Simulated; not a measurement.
# SnBi3: how the energy converges with the cutoff

SnBi3, P1, a = 6.613 Å, b = 6.596 Å, c = 6.664 Å, α, β, γ = 138.7°, 138.0°, 60.3°. The program: PBE, PAW, cutoff varied, Γ-centred 8×8×8 mesh on 4 atoms, Gaussian smearing 0.10 eV; no spin polarisation. Single points at one geometry with displaced atoms, the cutoff alone changed; ΔE is the energy at zero smearing over the run at 600 eV. The runs up to 350 eV lie under the cutoff recommended for these PAW datasets.

```tsv
cutoff (eV)	ΔE (meV/atom)
200	?
250	913.77
300	75.52
350	4.54
420	1.32
```

Task: Assume ΔE falls exponentially with the cutoff, fit y = ln ΔE against x, the cutoff in eV, to the other rows, and predict the missing value.

Result: y = 6.818, 4.324, 1.513, 0.278. Means x = 330.0, y = 3.2332; Σ(Δx)² = 15800, ΣΔxΔy = -619.9; the slope is their ratio. y = 16.18 − 0.03923 x, a factor of ten per 59 eV. At 200 eV this gives ΔE = 4163.04 meV/atom. The run gave 7943.82, a ratio of 0.52. Between neighbouring rows the decay runs from a factor of ten per 41 eV to one per 130 eV, so one exponential is only a rough guide. The fast fall gives way to a slow tail, so a fit to low cutoffs promises convergence too early.

Cost: 6 runs of about 8.1 core-minutes in all, on AMD EPYC 7R43 (Zen 3) (shared hosts).